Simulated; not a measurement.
Write the native input for the program that does the following.

* Task: relaxation of cell and atoms
* Functional: PBEsol
* Potentials or basis: built-in PAW
* Cutoff: 420 eV (not typed: the program's choice for these potentials)
* k mesh: 10 × 10 × 10
* Occupations: fermi-dirac, width 0.05 eV
* Spin: no spin polarisation
* Target pressure: 10 GPa
* Target pressure (GPa): 10

Crystal: NaTiO2.

```
Ti Na O
1.0
     1.50659    0.86983    5.39905
    -1.50659    0.86983    5.39905
     0.00000   -1.73966    5.39905
Ti Na O
1 1 2
Cartesian
  0.0000 0.0000 8.0986
  0.0000 0.0000 0.0000
  0.0000 0.0000 3.8257
  0.0000 0.0000 12.3714
```

The cell comes from a database or a generator and needn't be the stable form of this composition.

One way to write it, as run:

input.yaml

```yaml
crystal:
  lattice:
    - [1.50659145, 0.8698309792, 5.3990454898]
    - [-1.50659145, 0.8698309792, 5.3990454898]
    - [0.0, -1.7396619584, 5.3990454898]
  atoms:
    - { symbol: Ti, position: [0.5, 0.5, 0.5] }
    - { symbol: Na, position: [0.0, 0.0, 0.0] }
    - { symbol: O, position: [0.23619639, 0.23619639, 0.23619639] }
    - { symbol: O, position: [0.76380361, 0.76380361, 0.76380361] }
hamiltonian:
  xc: pbesol
  pseudopotentials: { kind: paw }
kpoints:
  mp_grid: { grid: [10, 10, 10] }
scf:
  occupations: { method: fermi_dirac, width: 0.05 }
output:
  forces: true
  stress: true
  eigenvalues: true
relax:
  f_tol: 0.01
  max_steps: 40
  cell: { stress_tol: 0.05, p_target: 10.0 }
```

Potentials or basis: built-in PAW.

Run with:

```bash
$ dft run input.yaml --threads 2 --pin off --max-ram 5632MiB --backend cpu --events-out ev --progress --plain --runs-dir out
```

Results of the run:

```json
{"Relaxed volume": "9.69 Å³/atom", "Relaxed cell": "a = 5.595 Å, b = 5.595 Å, c = 5.595 Å, α = 29.99°, β = 29.99°, γ = 29.99°", "Space group after relaxing (to 0.05 Å)": "R-3m (No. 166)", "Energy change on relaxing (the enthalpy is what falls)": "+10.2 meV/atom", "Ionic steps": "7", "Pressure after relaxing": "10.0 GPa", "Band gap on the k mesh": "none (metal or under the smearing width)"}
```

Caveat: the plane-wave basis is chosen anew once the cell has moved, so the energies of steps on either side of that aren't comparable; the pressure holds a Pulay correction of +0.6 GPa for the finite cutoff; an odd number of electrons without spin polarisation forces a metal; a magnetic or distorted state may lie lower; semilocal functionals often make such compounds metallic where correlation or magnetic order opens a gap, which also shifts bond lengths; the PAW data sets come from PBE, with cores solved anew for the run's functional, which leaves a small shift of forces and pressure.

Wall time 7.5 s on 2 threads of AMD EPYC 9R45 96-Core Processor (Zen 5), with other jobs on the host, peak memory 0.51 GiB.
